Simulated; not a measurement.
Level of theory: DFT, PBE, PAW with the program's default frozen-core files, scalar-relativistic.

Fixed geometries (conventional cell, sites, source; prototypes and MP cells may be hypothetical) and settings:

NiO: Fm-3m, a = 4.18 Å, b = 4.18 Å, c = 4.18 Å, α = 90.00°, β = 90.00°, γ = 90.00°; Ni 4a (0.000 0.000 0.000), O 4b (0.500 0.000 0.000); COD 4320487, reported; 15×15×15 k mesh, smearing 0.03 eV, cell moment 1.7 μB from parallel starts
SrCu2O3: Cmmm, a = 3.93 Å, b = 11.56 Å, c = 3.49 Å, α = 90.00°, β = 90.00°, γ = 90.00°; Sr 2d (0.000 0.000 0.500), Cu 4i (0.000 0.334 0.000), O 2b (0.500 0.000 0.000), O 4i (0.000 0.170 0.000); COD 4124613, reported; 8×8×8 k mesh, smearing 0.05 eV, no spin
MgO: Fm-3m, a = 4.27 Å, b = 4.27 Å, c = 4.27 Å, α = 90.00°, β = 90.00°, γ = 90.00°; Mg 4a (0.000 0.000 0.000), O 4b (0.500 0.000 0.000); COD 9006462, measured, may be off; 11×11×11 k mesh, smearing 0.01 eV, no spin
ZnO: Fm-3m, a = 4.28 Å, b = 4.28 Å, c = 4.28 Å, α = 90.00°, β = 90.00°, γ = 90.00°; Zn 4a (0.000 0.000 0.000), O 4b (0.500 0.000 0.000); COD 1534836, reported; 10×10×10 k mesh, smearing 0.03 eV, no spin
PaO: Fm-3m, a = 4.92 Å, b = 4.92 Å, c = 4.92 Å, α = 90.00°, β = 90.00°, γ = 90.00°; Pa 4b (0.500 0.000 0.000), O 4a (0.000 0.000 0.000); COD 1537781, reported; 9×9×9 k mesh, smearing 0.03 eV, no spin
ZrO2: P4_2/nmc, a = 3.60 Å, b = 3.60 Å, c = 5.18 Å, α = 90.00°, β = 90.00°, γ = 90.00°; Zr 2a (0.000 0.000 0.000), O 4d (0.000 0.500 0.203); COD 2300612, reported; 6×6×4 k mesh, smearing 0.01 eV, no spin

The all-electron partner is LAPW in the same program with basis error targets of 0.25 to 1 meV/atom; PAW takes its default cutoffs.

No spin–orbit coupling, which matters for the heavy atoms here.

The table gives the pressure from PAW less that from all-electron LAPW at the same cell and mesh.

```csv
compound,ΔP,LAPW pressure
NiO (Fm-3m),-0.54 GPa,4.71 GPa
SrCu2O3 (Cmmm),+0.01 GPa,3.04 GPa
MgO (Fm-3m),?,-1.63 GPa
ZnO (Fm-3m),?,6.10 GPa
PaO (Fm-3m),+0.01 GPa,1.95 GPa
ZrO2 (P4_2/nmc),+0.03 GPa,5.24 GPa
```

(1) Give the missing entry: row "MgO (Fm-3m)", column "ΔP".

(2) What belongs in the row "ZnO (Fm-3m)", column "ΔP"?

Answers

(1) -0.06 GPa.

(2) +0.13 GPa.

Time and hardware: 12 timed runs behind this (inputs of 2 to 6 atoms) needed 3.5 s to 2.1 min of wall time each (median 17 s), on 1 to 2 threads of Intel Xeon 6975P-C (Granite Rapids), where recorded. Some hosts were shared with other jobs. The program was a development build.
